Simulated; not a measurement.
## Cu$_{2}$Se: frozen-core PAW against all-electron methods

```
Cu Se
1.0
     0.00000    2.90101    2.90101
     2.90101    0.00000    2.90101
     2.90101    2.90101    0.00000
Cu Se
2 1
Direct
  0.75000 0.75000 0.75000
  0.25000 0.25000 0.25000
  0.00000 0.00000 0.00000
```

Atom numbers follow the list: Cu1, Cu2, Se3.

The cell is the one relaxed in the Materials Project (mp-16366), not relaxed further here; entries there can be hypothetical.

All numbers are computed: DFT, r2SCAN, PAW with the program's default frozen-core files, scalar-relativistic; DFT, r2SCAN, all-electron LAPW, scalar-relativistic.

For PAW: a Γ-centred 11×11×11 k mesh, Fermi–Dirac smearing of 0.05 eV, cutoff 500 eV, no spin polarisation; the PAW files were made with PBE, and the program remakes their frozen cores for this functional. LAPW targets a basis error of 1 meV/atom. The runs share mesh, smearing and spin set-up. Plane-wave (PAW) pressures include the program's estimate of the Pulay term.

Stress and pressure are positive in compression.

Levels count from the Fermi level.

PAW results:

```csv
quantity,PAW
pressure (GPa),-1.23
highest filled level at K (eV),-1.716
lowest empty level at K (eV),1.734
highest filled level at U (eV),-1.716
lowest empty level at U (eV),1.734
highest filled level at L (eV),-0.726
lowest empty level at L (eV),0.386
```

**Question.** What does all-electron LAPW give for the same quantities?

**Answer.** 
```tsv
quantity	LAPW
pressure (GPa)	-1.31
highest filled level at K (eV)	-1.714
lowest empty level at K (eV)	1.734
highest filled level at U (eV)	-1.714
lowest empty level at U (eV)	1.734
highest filled level at L (eV)	-0.725
lowest empty level at L (eV)	0.388
```

Run times: of two timed runs behind this (inputs of 3 atoms), the shorter needed 47 s of wall time and the longer 54 s, on one thread (processor not recorded). Launch command: `dft run input.yaml --threads 1 --pin off --max-ram 3072MiB --backend cpu --events-out ev --progress --plain --runs-dir out`. The program was a development build.
